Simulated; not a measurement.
Runs of the program on TaRu. Symmetry: Pm-3m, No. 221, cubic system. The conventional cell has a = 3.187 Å, b = 3.187 Å, c = 3.187 Å, α = 90.00°, β = 90.00°, γ = 90.00°. Around Ta (site symmetry m-3m) lie 8 Ru at 2.76 Å. Ru (site symmetry m-3m) has 8 Ta at 2.76 Å as nearest neighbours.

```tsv
task	level	cell	cutoff (eV)	points for each segment of the path	gap on the mesh (eV)	pressure (GPa)	relaxed volume (Å³/atom)
relaxation of cell and atoms	HSE06	relaxed	420	-	none	0.0	(b)
single point	PBEsol0	as given	420	-	none	-14.7	-
single point	r2SCAN50	as given	500	-	none	-14.1	-
band structure	HSEsol	as given	420	4	none	-15.6	-
relaxation of cell and atoms	HSEsol	relaxed	420	-	none	0.0	15.22
relaxation of cell and atoms	HSE03	relaxed	420	-	none	0.0	15.57
single point	r2SCANh	as given	500	-	none	-9.1	-
relaxation of cell and atoms	PBEsol0	relaxed	420	-	none	0.0	15.20
band structure	HSE06	as given	420	4	none	(a)	-
single point	r2SCAN0	as given	500	-	none	-10.3	-
band structure	HSE03	as given	420	4	none	-9.7	-
single point	PBE0	as given	420	-	none	-9.1	-
```

Alike in all rows: potentials or basis built-in PAW; no spin polarisation; k mesh 4 × 4 × 4; smearing fermi-dirac 0.05 eV; the mesh is coarse, so values aren't converged.

Estimate the missing entries.

(a) -10.4; (b) 15.52.

Caveats: all runs use coarse meshes; the PAW data sets come from PBE, with cores solved anew for the run's functional, which leaves a small shift of forces and pressure; the thresholds are loose for stress (some runs); the plane-wave basis is chosen anew once the cell has moved, so the energies of steps on either side of that aren't comparable (some runs); spin-orbit coupling is left out, which moves the levels of the heavy elements (some runs); so large a pressure means that the cell lies far from this level's equilibrium, or that cutoff or potentials fall short (some runs).

A k mesh can miss the band edges, and the runs leave out spin-orbit coupling on Ru, Ta.

A gap of «none» marks a metal or a gap under the smearing width.

Cost: 12 timed runs behind this (inputs of 2 atoms) took 6.7 to 54 s of wall time each (median 22 s), on 2 threads of AMD EPYC 7R13 (Zen 3) or Arm Neoverse V1, plus one NVIDIA H100 GPU for 10 of the runs. Of these: PBEsol0 single point, 6.7 s on one NVIDIA H100 GPU, with 2 threads; HSEsol band structure, 15 s on one NVIDIA H100 GPU, with 2 threads; r2SCAN0 single point, 29 s on one NVIDIA H100 GPU, with 2 threads; HSE03 band structure, 54 s on 2 threads. This isn't a like-for-like benchmark. The hosts were shared, so the times are rough. The program was a development build.
